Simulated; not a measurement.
# H₂Se on several surfaces: where does it stick?

Plane-wave DFT, PBE+D3(BJ), scalar-relativistic PAW potentials, cutoff 420 eV, no spin-orbit coupling; no spin polarisation. One H₂Se on the relaxed slab of each surface, relaxed from 2 to 3 starts; the lowest end is kept. E_ads counts from the clean slab and the free molecule, negative is bound, no zero-point or thermal terms.

| surface | area per molecule (Å²) | slab thickness (Å) |
| --- | --- | --- |
| BN (P6_3/mmc)(001), top plane BN | 49 | 3.3 |
| ZnSe (F-43m)(110), top plane ZnSe | 45 | 6.0 |
| GaN (P6_3mc)(100), top plane GaN | 33 | 6.5 |
| Ir (Fm-3m)(111), top plane Ir | 26 | 4.4 |

Order the surfaces by binding, and say what becomes of the molecule.

```csv
surface,E_ads (eV),ends as,lowest atom over the slab (Å)
"GaN (P6_3mc)(100), top plane GaN",-2.91,H + HSe,0.83
"Ir (Fm-3m)(111), top plane Ir",-2.44,H + HSe,1.55
"ZnSe (F-43m)(110), top plane ZnSe",-0.78,one piece,1.13
"BN (P6_3/mmc)(001), top plane BN",-0.22,one piece,2.74
```

What does that mean for selective growth or etching at 500 K?

Where it stays in one piece the residence time is τ = 10⁻¹³ s × exp(−E_ads/k_BT): ZnSe (F-43m)(110), top plane ZnSe 10^-5 s, BN (P6_3/mmc)(001), top plane BN 10^-11 s. Where it came apart without a barrier in the relaxation, the energy is that of a reaction, and the way back is recombination. The spread of 2.69 eV between the strongest and the weakest surface is 62 k_BT, which favours GaN (P6_3mc)(100), top plane GaN. Selectivity in a process also hangs on barriers, coverage, defects and the groups that really cover the surface; few starts were tried, so lower ends can exist.

Spin-orbit coupling, left out, matters for the members with heavy elements. Slabs are thin, meshes coarse (errors of a tenth or two of an eV), and their faces ideal or simply closed, not reconstructed as in a reactor.

Cost: about 360 core-minutes for the runs cited, on Intel Xeon 6975P-C (Granite Rapids), Arm Neoverse V2, Arm Neoverse V1 and other processors (shared hosts).